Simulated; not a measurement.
The cell is COD entry 9008795, as deposited and not checked against the literature; nothing was relaxed.

An input for TlI and the output that it gave: DFT, PBE, all-electron LAPW, scalar-relativistic.

```yaml
crystal:
  lattice:
    - [4.198, 0.0, 0.0]
    - [0.0, 4.198, 0.0]
    - [0.0, 0.0, 4.198]
  atoms:
    - { symbol: Tl, position: [0.0, 0.0, 0.0] }
    - { symbol: I, position: [0.5, 0.5, 0.5] }
kpoints:
  mp_grid: { grid: [6, 6, 6] }
  band_path:
    path:
      - [0.0, 0.0, 0.0]
      - [0.0, 0.5, 0.0]
      - [0.5, 0.5, 0.0]
      - [0.0, 0.0, 0.0]
      - [0.5, 0.5, 0.5]
      - [0.0, 0.5, 0.0]
      - [0.5, 0.5, 0.5]
      - [0.5, 0.5, 0.0]
    npoints: 8
scf:
  occupations: { method: fermi_dirac, width: 0.01 }
hamiltonian:
  xc: pbe
  pseudopotentials: { kind: all_electron, lapw: { basis_error: 0.001 } }
output:
  forces: true
  stress: true
  eigenvalues: true
  populations: true
  dos: { projected: true, de: 0.2, e_range: [-14, 8] }
```

Output:

```
Tl: projections on atomic orbitals take those of the free atom 1s2 2s2 2p6 3s2 3p6 3d10 4s2 4p6 4d10 4f14 5s2 5p6 5d10 6s2 6p1, of charge +0.00 (hamiltonian.pseudopotentials.projection_atoms)
I: projections on atomic orbitals take those of the free atom 1s2 2s2 2p6 3s2 3p6 3d10 4s2 4p6 4d10 5s2 5p5, of charge +0.00 (hamiltonian.pseudopotentials.projection_atoms)
LAPW: plane waves up to 5.786 Å⁻¹, error target 1.0e-3 eV per atom; small_component_spin mean_spin; I in spheres of 1.740 Å, 25 of its electrons in bands, Dirac shells []; Tl in spheres of 1.896 Å, 35 of its electrons in bands, Dirac shells []
Engine: dft
Pseudopotentials: kind: all_electron
Pseudopotential: Tl, LAPW, valence charge 35, Koelling and Harmon's equation, gaussian nucleus
Pseudopotential: I, LAPW, valence charge 25, Koelling and Harmon's equation, gaussian nucleus
Functional definition: PBE
  parameter kappa = 0.804
  parameter beta = 0.06672455060314922
  exchange = pbe_x(kappa = kappa, mu = beta*pi^2/3)
  correlation = pbe_c(beta = beta)
Crystal: 2 atoms, lattice volume = 73.982 Å³
Basis set: ecut = 127.53806413591914 eV, 251 PW (Γ), exchange–correlation at level 2
Bands: 36, of which v1, the nominal top of the filled ones, is band 30 counted from 1 (29 counted from 0)
Symmetry: 48 space group operations
Space group: Pm-3m (ITA 221), of the structure as read, at distance tolerance 4.2e-5 Å
k-points: 20 of 216
Non-local potential: Tl, projectors of the file, none
Non-local potential: I, projectors of the file, none
Initial density: superposition of atomic densities (chi_scale 0.1, normalization cell, long waves kept (reshape's long-wave potential 0.00 eV rms))
Initial wavefunctions: plane waves of lowest kinetic energy (no species holds an atomic orbital)
Functional: x = pbe(κ = 0.804, μ = 0.2195149727645171), c = pbe(β = 0.06672455060314922)
iter 1 solved again at ethr=5.44e-4 eV; its pass at ethr=1.00e-1 eV (dr2=3.26e-1 eV) is discarded
SCF iter   1: F=—  HF=-744419.504445 eV  |F-HF|=—  |Δ(HF+E_count)|=         —  Δρ=1.15e-2  dr2=3.26e-1  ethr=5.44e-4  ⟨swp⟩=2.8  Hψ=4405  notcnv=0
preconditioner: auto → Resta (q_TF=auto, 2.635 Å⁻¹)  ε∞=3.0  [insulator: Δε(μ)=2.001 eV  Ē_g=13.556 eV  σ=0.010 eV  W_gap=1.00  n_scr=26 (ndim 8)  ℏωp=19.3 eV  f_vac=0.097  D(μ)=0.00/eV (n_scr^D=0)  ε∞_Penn≈3.0]
SCF iter   2: F=—  HF=-744419.361846 eV  |F-HF|=—  |Δ(HF+E_count)|=   1.43e-1  Δρ=5.44e-3  dr2=7.73e-2  ethr=5.44e-4  ⟨swp⟩=2.1  Hψ=2211  notcnv=0
SCF iter   3: F=—  HF=-744419.351332 eV  |F-HF|=—  |Δ(HF+E_count)|=   1.05e-2  Δρ=2.91e-3  dr2=2.29e-2  ethr=1.29e-4  ⟨swp⟩=2.0  Hψ=2177  notcnv=0
iter 4 solved again at ethr=1.30e-6 eV; its pass at ethr=3.82e-5 eV (dr2=7.83e-4 eV) is discarded
SCF iter   4: F=—  HF=-744419.352384 eV  |F-HF|=—  |Δ(HF+E_count)|=   1.05e-3  Δρ=6.39e-4  dr2=7.83e-4  ethr=1.30e-6  ⟨swp⟩=2.0  Hψ=3741  notcnv=0
SCF iter   5: F=—  HF=-744419.352093 eV  |F-HF|=—  |Δ(HF+E_count)|=   2.91e-4  Δρ=1.91e-4  dr2=2.57e-5  ethr=1.30e-6  ⟨swp⟩=2.9  Hψ=2293  notcnv=0
SCF iter   6: F=—  HF=-744419.352053 eV  |F-HF|=—  |Δ(HF+E_count)|=   3.99e-5  Δρ=8.75e-5  dr2=6.41e-6  ethr=4.28e-8  ⟨swp⟩=3.0  Hψ=2214  notcnv=0
SCF iter   7: F=—  HF=-744419.352058 eV  |F-HF|=—  |Δ(HF+E_count)|=   5.46e-6  Δρ=3.42e-5  dr2=1.02e-6  ethr=1.07e-8  ⟨swp⟩=3.0  Hψ=2213  notcnv=0
SCF iter   8: F=-744419.352060 eV  HF=-744419.352060 eV  |F-HF|=4.92e-8  |Δ(HF+E_count)|=   1.68e-6  Δρ=8.53e-6  dr2=8.58e-8  ethr=1.70e-9  ⟨swp⟩=3.0  Hψ=2221  notcnv=0
SCF 1 converged in 8 iterations: F = -744419.352060 eV  dr2 = 8.58e-8
NSCF: frozen V_eff on 57 k-points
SCF converged after 8 iterations
Free energy (F): -744419.352060 eV
Harris-Foulkes:  -744419.352060 eV  (|F-HF|=4.92e-8)
Internal energy: -744419.352060 eV  (E = F + TS)
E sigma→0 (E₀):  -744419.352060 eV
Fermi energy:    9.941991 eV
--- Per-component energies (eV) ---
  E_band       = -3303.523254
  E_kinetic    = 837491.314665
  E_xc         = -15297.147916
  E_electrostatic = -1566613.518809  (all electrons and nuclei)
  E_smearing   = -0.000000  (= −TS)
  E_closure    = 0.000000  (closes the sum)
  E_atoms      = -744414.380381  (free atoms, spherical and without spin; not in F)
  Σ components = -744419.352060   (vs F -744419.352060, Δ=0.00e0)
  Basis errors (estimates in eV, not in F): energy 3.1e-4 per atom: plane waves 2.7e-4 (1.4e-4 summed), levels above the bands 0.0e0, relativity 2.7e-8, radial functions 3.3e-5, core shells 1.5e-10; eigenvalues (radial functions only) 3.4e-4; not estimated: angular momenta, meshes, grids; target (lapw.basis_error) 1.0e-3; muffin-tin radii I 1.740 Å, Tl 1.896 Å
--- Forces (eV/Å), atoms counted from 1 ---
  atom   1  Tl    -0.00000000     0.00000000     0.00000000
  atom   2  I      0.00000000     0.00000000     0.00000000
  max |Σ_I F_I| component: 7.91e-31 eV/Å
--- Stress (GPa, compression-positive) ---
        1.215005       0.000000       0.000000
        0.000000       1.215005       0.000000
        0.000000       0.000000       1.215005
  P = ⅓ Tr σ = 1.2150 GPa (12.150 kbar)
--- Band table (eV; the first three rows and the last of 20) ---
  k-point 0: bands = ["-164.8003", "-116.3605", "-111.7918", "-111.7918", "-111.7918", "-99.6721", "-99.6721", "-99.6721", "-99.6710", "-99.6710", "-99.6710", "-99.6697", "-61.6011", "-61.6011", "-61.6011", "-34.5863", "-34.5863", "-34.5863", "-34.5860", "-34.5860", "-2.6587", "-1.1852", "-1.1852", "-1.0780", "-1.0780", "-1.0780", "4.6562", "8.1252", "8.1252", "8.1252", "14.9040", "14.9040", "15.6029", "15.6029", "15.6029", "19.1970"]
  k-point 1: bands = ["-164.8003", "-116.3605", "-111.7918", "-111.7918", "-111.7918", "-99.6721", "-99.6721", "-99.6721", "-99.6710", "-99.6710", "-99.6710", "-99.6697", "-61.6011", "-61.6011", "-61.6011", "-34.5863", "-34.5863", "-34.5863", "-34.5860", "-34.5859", "-2.5773", "-1.1837", "-1.1639", "-1.0879", "-1.0879", "-1.0773", "4.3739", "8.2009", "8.2586", "8.2586", "13.8736", "15.0641", "15.1419", "15.1419", "16.2892", "20.3986"]
  k-point 2: bands = ["-164.8003", "-116.3605", "-111.7918", "-111.7918", "-111.7918", "-99.6721", "-99.6721", "-99.6721", "-99.6710", "-99.6710", "-99.6710", "-99.6697", "-61.6012", "-61.6011", "-61.6011", "-34.5863", "-34.5863", "-34.5862", "-34.5860", "-34.5855", "-2.4000", "-1.1806", "-1.1221", "-1.1074", "-1.1074", "-1.0757", "3.8091", "8.5601", "8.5601", "8.6046", "12.0148", "14.2650", "14.2650", "15.4948", "18.6831", "18.7464"]
  k-point 19: bands = ["-164.8003", "-116.3605", "-111.7918", "-111.7918", "-111.7918", "-99.6721", "-99.6721", "-99.6721", "-99.6710", "-99.6710", "-99.6710", "-99.6697", "-61.6012", "-61.6012", "-61.6012", "-34.5865", "-34.5865", "-34.5865", "-34.5850", "-34.5850", "-1.8615", "-1.1641", "-1.1641", "-1.1641", "-1.0390", "-1.0390", "5.7016", "7.3381", "7.3381", "7.3381", "10.7456", "10.7456", "10.7456", "21.8420", "21.8420", "21.8420"]
--- Löwdin populations: 2 sites ---
  site symbol       q [e]
     0     Tl     80.9075
     1      I     53.0647
  spilling = 0.000208 (of n_electrons = 134.000000)
```

Run time: the run behind this (2 atoms in its input) took 13 s of wall time on one thread (processor not recorded). The program was a development build.
